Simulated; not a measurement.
The system is BaO2.

```
Ba O
1.0
    -1.90080    1.90080    3.38930
     1.90080   -1.90080    3.38930
     1.90080    1.90080   -3.38930
Ba O
1 2
Direct
  0.00000 0.00000 0.00000
  0.60930 0.60930 0.00000
  0.39070 0.39070 0.00000
```

Base run:

```yaml
Program: an electronic-structure code
Functional: PBE
Potentials_or_basis: built-in PAW
Cutoff: "420 eV (not typed: the program's choice for these potentials)"
k_mesh: 7 × 7 × 7
Occupations: fermi-dirac, width 0.05 eV
Spin: spin-orbit coupling, no magnetisation
```

Its results: band gap on the k mesh 2.34 eV, indirect (least direct gap 2.34 eV); pressure 2.9 GPa; largest force 0.077 eV/Å.

Question: The run is repeated on the same cell with these changes: functional from PBE to LDA. What comes out?

Answer: Band gap on the k mesh 2.12 eV, indirect (least direct gap 2.13 eV); pressure -5.2 GPa; largest force 0.572 eV/Å.

LDA binds more tightly than PBE, so the same cell stands under less pressure.

Caveats: the k mesh misses the band edges, so the gap on the mesh is wider than the one along the path; the PAW data sets come from PBE, with cores solved anew for the run's functional, which leaves a small shift of forces and pressure (some runs).

Wall times with 3 atoms in the input: PBE band structure with spin-orbit coupling, 34 s; LDA band structure with spin-orbit coupling, 37 s. They ran on one thread of Intel Xeon at 2.3 GHz. The times give a sense of scale, and aren't a controlled comparison. The hosts were shared with other jobs. The program was a development build.
